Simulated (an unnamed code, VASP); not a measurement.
## Two plane-wave programs on GeS2

Contents of INCAR:

```
SYSTEM = GeS2
PREC     = Accurate       ! precision mode
ENCUT    = 520            ! plane-wave cutoff, eV
EDIFF    = 1E-7           ! SCF threshold, eV
ISMEAR   = 0              ! smearing method
SIGMA    = 0.05           ! smearing width, eV
LREAL    = .FALSE.        ! projectors in reciprocal space
LASPH    = .TRUE.         ! aspherical terms in the spheres
NELM     = 60             ! most SCF steps
ALGO     = Normal         ! electronic algorithm
ISIF     = 2              ! what is computed and relaxed
LWAVE    = .FALSE.        ! write WAVECAR
LCHARG   = .FALSE.        ! write CHGCAR
GGA      = PE             ! functional
```

KPOINTS

```
regular mesh
0
G
  8 8 3
  0 0 0
```

File POSCAR:

```
GeS2
1.0
    3.4873495500      0.0000000000      0.0000000000
    0.0000000000      3.4873495500      0.0000000000
    0.0000000000      0.0000000000     11.3804262100
Ge S
2 4
Direct
    0.5000000000      0.5000000000      0.0000000000
    0.0000000000      0.0000000000      0.5000000000
    0.5000000000      0.0000000000      0.1234563400
    0.5000000000      0.0000000000      0.6234563400
    0.0000000000      0.5000000000      0.3765436600
    0.0000000000      0.5000000000      0.8765436600
```

input.yaml

```yaml
crystal:
  lattice:
    - [3.48734955, 0.0, 0.0]
    - [0.0, 3.48734955, 0.0]
    - [0.0, 0.0, 11.38042621]
  atoms:
    - { symbol: Ge, position: [0.5, 0.5, 0.0] }
    - { symbol: Ge, position: [0.0, 0.0, 0.5] }
    - { symbol: S, position: [0.5, 0.0, 0.12345634] }
    - { symbol: S, position: [0.5, 0.0, 0.62345634] }
    - { symbol: S, position: [0.0, 0.5, 0.37654366] }
    - { symbol: S, position: [0.0, 0.5, 0.87654366] }
hamiltonian:
  xc: pbe
  pseudopotentials: { kind: paw }
kpoints:
  mp_grid: { grid: [8, 8, 3] }
scf:
  occupations: { method: gaussian, width: 0.05 }
output:
  forces: true
  stress: true
  eigenvalues: true
```

Measurements of this composition are mostly on another form, of space group No. 14.

Alike in both runs: task single point; functional PBE; k mesh 8 × 8 × 3; occupations gaussian, width 0.05 eV; no spin polarisation.

|  | VASP | unnamed code |
| --- | --- | --- |
| version | VASP 6.6.1 | unnamed code |
| potentials or method | VASP PAW PBE potentials, release 64 (Ge_d, S) | unnamed-code PAW |
| plane-wave cutoff (eV) | 520 | 420 |
| valence electrons in the cell | 52 | 52 |

```csv
,VASP,unnamed code,unnamed code less VASP
gap on the k mesh at the Fermi level (eV),1.17,1.13,-0.042
least direct gap on the mesh (eV),1.41,1.38,-0.038
pressure (GPa),2.2,2.5,+0.29
largest component of the traceless stress (GPa),0.51,0.56,+0.050
rms of the force components (eV/Å),0.128,0.148,+0.0204
```

Atom by atom the forces differ by 0.020 eV/Å (rms over components). The functional is the same, so the differences come from potentials, cutoffs and numerics.

Caveats: this functional lacks dispersion, which binds the layers, so the pressure and a relaxed spacing across them are unreliable; an odd mesh through Γ misses points on the zone boundary, where band edges often lie (VASP); odd divisions of the mesh miss points on the zone boundary, where band edges often lie, so the gap on the mesh can be too wide (unnamed code).

Time and hardware:

|  | VASP | unnamed code |
| --- | --- | --- |
| wall time | not given | 4.2 s |
| run on | 1 core | 2 threads |
| processor | Intel Xeon Platinum 8375C (Ice Lake) | Intel Xeon at 2.7 GHz |
| launch command | `mpirun -np 1 vasp_std > vasp.out` | `dft run input.yaml --threads 2 --pin off --max-ram 5632MiB --backend cpu --events-out ev --progress --plain --runs-dir out` |

Each run was timed once on a host shared with other jobs, which can slow it. A time includes anything else that the run computed. The unnamed code was a development build.
